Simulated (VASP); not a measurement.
# SiRu (Pm-3m) in VASP: notebook

Runs on SiRu. Level: PBE. Tasks: single point.

Program: VASP 6.6.1. These are calculated values, not measurements. Logs are shortened: lines on timing, memory, paths and dates and some standing lists are left out, and cuts for length are marked.

**1. The structure**

Symmetry: Pm-3m, No. 221, cubic system. The conventional cell has a = 2.916 Å, b = 2.916 Å, c = 2.916 Å, α = 90.00°, β = 90.00°, γ = 90.00°. Ru (site symmetry m-3m) has 8 Si at 2.53 Å as nearest neighbours. Si (site symmetry m-3m) is surrounded by 8 Ru at 2.53 Å.

The cell comes from a database or a generator and needn't be the stable form of this composition.

**2. Single point, PBE**

File INCAR:

```
PREC     = Accurate       # precision mode
ENCUT    = 400            # plane-wave cutoff, eV
EDIFF    = 1E-7           # SCF threshold, eV
ISMEAR   = -1             # smearing method
SIGMA    = 0.15           # smearing width, eV
LREAL    = False          # projectors in reciprocal space
LASPH    = True           # aspherical terms in the spheres
NELM     = 100            # most SCF steps
ALGO     = Normal         # electronic algorithm
ISIF     = 2              # what is computed and relaxed
LWAVE    = False          # write WAVECAR
LCHARG   = False          # write CHGCAR
GGA      = PE             # functional
NBANDS   = 16             # bands
ADDGRID  = False
```

File KPOINTS:

```
regular mesh
0
Gamma
  16 16 16
```

File POSCAR:

```
SiRu
1.0
    2.9161240700      0.0000000000      0.0000000000
    0.0000000000      2.9161240700      0.0000000000
    0.0000000000      0.0000000000      2.9161240700
Ru Si
1 1
Direct
    0.0000000000      0.0000000000      0.0000000000
    0.5000000000      0.5000000000      0.5000000000
```

Potentials or basis: VASP PAW PBE potentials, release 64 (Ru_pv, Si).

Command:

```sh
> cat potpaw_PBE.64/Ru_pv/POTCAR potpaw_PBE.64/Si/POTCAR > POTCAR
> mpirun -np 1 vasp_std > vasp.out
```

OUTCAR:

```text
PREC = Accurate
   ENCUT = 400
   EDIFF = 1E-7
   ISMEAR = -1
   LREAL = False
   LASPH = True
   NELM = 100
   ISIF = 2
   GGA = PE

 Found    165 irreducible k-points:

 Following reciprocal coordinates:
            Coordinates               Weight
  0.000000  0.000000  0.000000      1.000000
  0.062500  0.000000  0.000000      6.000000
  0.125000  0.000000  0.000000      6.000000
  0.187500  0.000000  0.000000      6.000000
  0.250000  0.000000  0.000000      6.000000
  0.312500  0.000000  0.000000      6.000000
   k-points           NKPTS =    165   k-points in BZ     NKDIM =    165   number of bands    NBANDS=     16
   number of dos      NEDOS =    301   number of ions     NIONS =      2
   total plane-waves  NPLWV =   8000
   dimension x,y,z NGX =    20 NGY =   20 NGZ =   20
   dimension x,y,z NGXF=    40 NGYF=   40 NGZF=   40
   ions per type =               1   1
   NGX,Y,Z   is equivalent  to a cutoff of  11.40, 11.40, 11.40 a.u.
   NGXF,Y,Z  is equivalent  to a cutoff of  22.80, 22.80, 22.80 a.u.
 SYSTEM =  unknown system
   PREC   = accura    normal or accurate (medium, high low for compatibility)
   ISTART =      0    job   : 0-new  1-cont  2-samecut
   ICHARG =      2    charge: 1-file 2-atom 10-const
   ISPIN  =      1    spin polarized calculation?
   LNONCOLLINEAR =      F non collinear calculations
   LSORBIT =      F    spin-orbit coupling
   LASPH  =      T    aspherical Exc in radial PAW
   ENCUT  =  400.0 eV  29.40 Ry    5.42 a.u.   4.76  4.76  4.76*2*pi/ulx,y,z
   NELM   =    100;   NELMIN=  2; NELMDL= -5     # of ELM steps
   EDIFF  = 0.1E-06   stopping-criterion for ELM
   LREAL  =      F    real-space projection
   EDIFFG = 0.1E-05   stopping-criterion for IOM
   NSW    =      0    number of steps for IOM
   IBRION =     -1    ionic relax: 0-MD 1-quasi-New 2-CG
   NFREE  =      0    steps in history (QN), initial steepest desc. (CG)
   ISIF   =      2    stress and relaxation
   ISYM   =      2    0-nonsym 1-usesym 2-fastsym
   POTIM  = 0.5000    time-step for ionic-motion
   TEBEG  =    0.0;   TEEND  =   0.0 temperature during run
   PSTRESS=    0.0 pullay stress
   NELECT =      18.0000    total number of electrons
   NUPDOWN=      -1.0000    fix difference up-down
   EMIN   =  10.00;   EMAX   =-10.00  energy-range for DOS
   EFERMI =   0.00;   METHOD = LEGACY
   ISMEAR =    -1;   SIGMA  =   0.15  broadening in eV -4-tet -1-fermi 0-gaus
   EFERMI_NEDOS =   21; number of points for ismear=-14 and -15
   IALGO  =     38    algorithm
   IMIX   =      4    mixing-type and parameters
     AMIX     =   0.40;   BMIX     =  1.00
     AMIX_MAG =   1.60;   BMIX_MAG =  1.00
  volume/ion in A,a.u.               =      12.40        83.67
  Fermi-wavevector in a.u.,A,eV,Ry     =   1.471272  2.780301 29.451737  2.164642
  Thomas-Fermi vector in A             =   2.586428
   LORBIT       =      0    0 simple, 1 ext, 2 COOP (PROOUT), +10 PAW based schemes
   GGA     = PE    functional components
   LHFCALC =     F    Hartree Fock is set to
   AEXX    =    0.0000 exact exchange contribution
   IVDW    =     0    specifies the selected vdW correction
   LEPSILON=     F    determine dielectric tensor
   LRPA    =     F    only Hartree local field effects (RPA)
 non-spin polarized calculation
  energy-cutoff  :      400.00
  volume of cell :       24.80
 maximum number of plane-waves:       468
 NGX is ok and might be reduce to    20
   NGX =  9   NGY =  9   NGZ =  9

 number of electron      18.0000012 magnetization

 Free energy of the ion-electron system (eV)
  ---------------------------------------------------
  ext. energy  EPLUGINS =         0.00000000
  ---------------------------------------------------
  free energy    TOTEN  =       -15.90909808 eV

  energy without entropy =      -15.88232125  energy(sigma->0) =      -15.89570966

 E-fermi :  13.5542     XC(G=0): -13.2477

 val. band max:       13.5336808204   @ k =   0.3750   0.3750   0.3125
 cond. band min:      13.5584543392   @ k =   0.4375   0.4375   0.4375
 fundamental gap:      0.0247735188
 Fermi energy:        13.5542249111

 k-point     1 :       0.0000    0.0000    0.0000
  band No.  band energies     occupation
      1     -29.4196      2.00000
      2     -29.4196      2.00000
      3     -29.4196      2.00000
      4       0.2336      2.00000
      5       8.3080      2.00000
      6       8.3080      2.00000
      7      12.5420      1.99766
      8      12.5420      1.99766
      9      12.5420      1.99766
     10      16.0895      0.00000
     11      16.0895      0.00000
     12      16.0895      0.00000
     13      22.8671      0.00000
     14      22.8671      0.00000
     15      24.4532      0.00000
     16      25.0187      0.00000

 k-point     2 :       0.0625    0.0000    0.0000
  band No.  band energies     occupation
      1     -29.4305      2.00000
      2     -29.4187      2.00000
      3     -29.4187      2.00000
      4       0.3103      2.00000
      5       8.3161      2.00000
      6       8.3397      2.00000
      7      12.3740      1.99924
      8      12.3740      1.99924
      9      12.5542      1.99746
     10      15.8010      0.00000
     11      16.3123      0.00000
     12      16.3123      0.00000
     13      22.6720      0.00000
     14      23.0987      0.00000
     15      24.4557      0.00000
     16      25.2730      0.00000

 k-point     3 :       0.1250    0.0000    0.0000
  band No.  band energies     occupation
      1     -29.4611      2.00000
      2     -29.4157      2.00000
      3     -29.4157      2.00000
      4       0.5381      2.00000
      5       8.3099      2.00000
      6       8.4321      2.00000
      7      11.9716      1.99995
      8      11.9716      1.99995
      9      12.5893      1.99679
     10      15.1479      0.00005
     11      16.8810      0.00000
     12      16.8810      0.00000
     13      22.1496      0.00000
     14      23.5000      0.00000
     15      24.4592      0.00000
     16      26.1372      0.00000

 k-point     4 :       0.1875    0.0000    0.0000
  band No.  band energies     occupation
      1     -29.5072      2.00000
      2     -29.4115      2.00000
      3     -29.4115      2.00000
      4       0.9096      2.00000
      5       8.1996      2.00000
      6       8.5761      2.00000
      7      11.4925      2.00000
      8      11.4925      2.00000
      9      12.6426      1.99542
     10      14.4978      0.00370
     11      17.6436      0.00000
     12      17.6436      0.00000
     13      21.4373      0.00000
     14      23.7807      0.00000
     15      24.4611      0.00000
     16      27.5712      0.00000

 k-point     5 :       0.2500    0.0000    0.0000
  band No.  band energies     occupation
      1     -29.5607      2.00000
      2     -29.4066      2.00000
      3     -29.4066      2.00000
      4       1.4136      2.00000
      5       7.8708      2.00000
      6       8.7564      2.00000
      7      11.0326      2.00000
      8      11.0326      2.00000
      9      12.7065      1.99300
     10      14.1130      0.04708
     11      18.5130      0.00000
     12      18.5130      0.00000
     13      20.6708      0.00000
     14      23.9549      0.00000
     15      24.4623      0.00000
     16      27.6152      0.00000

 k-point     6 :       0.3125    0.0000    0.0000
  band No.  band energies     occupation
      1     -29.6144      2.00000
      2     -29.4018      2.00000
      3     -29.4018      2.00000
      4       2.0344      2.00000
      5       7.2777      2.00000
      6       8.9497      2.00000
      7      10.6419      2.00000
      8      10.6419      2.00000
      9      12.7717      1.98921
     10      14.0748      0.06033
     11      19.4506      0.00000
     12      19.4506      0.00000
     13      19.9574      0.00000
     14      24.0530      0.00000
     15      24.4623      0.00000
     16      26.2828      0.00000

 [... further k-points ...]
[... 5 lines left out ...]
  --------------------------------------------------------------------------------------
  -------------------------------------------------------------------------------------
  Total        0.8003057      0.8003057      0.8003057      0.0000000     -0.0000000      0.0000000
  in kB       51.7068994     51.7068994     51.7068994      0.0000000     -0.0000000      0.0000000
  external PRESSURE =      51.7068994 kB  Pullay stress =       0.0000000 kB

 VOLUME and BASIS-vectors are now :
 -----------------------------------------------------------------------------
  energy-cutoff  :      400.00
  volume of cell :       24.80
      direct lattice vectors                 reciprocal lattice vectors
     2.916124070  0.000000000  0.000000000     0.342920938  0.000000000  0.000000000
     0.000000000  2.916124070  0.000000000     0.000000000  0.342920938  0.000000000
     0.000000000  0.000000000  2.916124070     0.000000000  0.000000000  0.342920938

 POSITION                                       TOTAL-FORCE (eV/Angst)
 -----------------------------------------------------------------------------------
      0.00000      0.00000      0.00000         0.000000      0.000000      0.000000
      1.45806      1.45806      1.45806         0.000000      0.000000      0.000000
 -----------------------------------------------------------------------------------
    total drift:                                0.000000      0.000000      0.000000

  FREE ENERGIE OF THE ION-ELECTRON SYSTEM (eV)
  ---------------------------------------------------
  free  energy   TOTEN  =       -15.9090980791 eV

  energy  without entropy=      -15.8823212479  energy(sigma->0) =      -15.89570966
```

Wall time 20 s (1 thread of Intel Xeon 6975P-C (Granite Rapids), shared host); peak memory 0.16 GiB.

These settings aren't checked as converged: the numbers below hold their error.

What came out:

```yaml
Free_energy: -15.9091 eV
Pressure: 5.2 GPa
Band_gap_on_the_k_mesh: none (metal or under the smearing width)
```

**3. Single point, PBE**

INCAR: that of step 2 with these lines changed.

```diff
@@ -1,5 +1,5 @@
 PREC     = Accurate       # precision mode
-ENCUT    = 400            # plane-wave cutoff, eV
+ENCUT    = 500            # plane-wave cutoff, eV
 EDIFF    = 1E-7           # SCF threshold, eV
-ISMEAR   = -1             # smearing method
+ISMEAR   = 1              # smearing method
 SIGMA    = 0.15           # smearing width, eV
```

KPOINTS is that of step 2.

POSCAR is that of step 2.

Potentials or basis: VASP PAW PBE potentials, release 64 (Ru_pv, Si).

Command:

```sh
> cat potpaw_PBE.64/Ru_pv/POTCAR potpaw_PBE.64/Si/POTCAR > POTCAR
> mpirun -np 1 vasp_std > vasp.out
```

It took 18 s on 1 thread of Intel Xeon 6975P-C (Granite Rapids), shared host; peak memory 0.19 GiB.

The run converged, but some of its settings lie outside the range that counts as converged, so its numbers aren't taken as properties of the crystal.

What came out:

| Property | Result |
| --- | --- |
| Free energy | -15.8981 eV |
| Pressure | 5.6 GPa |
| Band gap on the k mesh | none (metal or under the smearing width) |

**4. Single point, PBE**

INCAR: that of step 3 with these lines changed.

```diff
@@ -1,2 +1,2 @@
-PREC     = Accurate       # precision mode
+PREC     = Low            # precision mode
 ENCUT    = 500            # plane-wave cutoff, eV
```

KPOINTS is that of step 3.

POSCAR is that of step 3.

Command:

```sh
> cat potpaw_PBE.64/Ru_pv/POTCAR potpaw_PBE.64/Si/POTCAR > POTCAR
> mpirun -np 1 vasp_std > vasp.out
```

It took 12 s on 1 thread of Intel Xeon 6975P-C (Granite Rapids), shared host; peak memory 0.15 GiB.

The run converged, but some of its settings lie outside the range that counts as converged, so its numbers aren't taken as properties of the crystal.

Results:

- Free energy: -15.8977 eV
- Pressure: 5.6 GPa
- Band gap on the k mesh: none (metal or under the smearing width)

**5. For comparison**

An earlier run on the cell as given: functional PBE; potentials or basis VASP PAW PBE potentials, release 64 (Ru_pv, Si); cutoff 520 eV; k mesh 9 × 9 × 9; occupations fermi-dirac, width 0.05 eV; no spin polarisation.

- Pressure: 5.7 GPa
- Band gap on the k mesh: none (metal or under the smearing width)
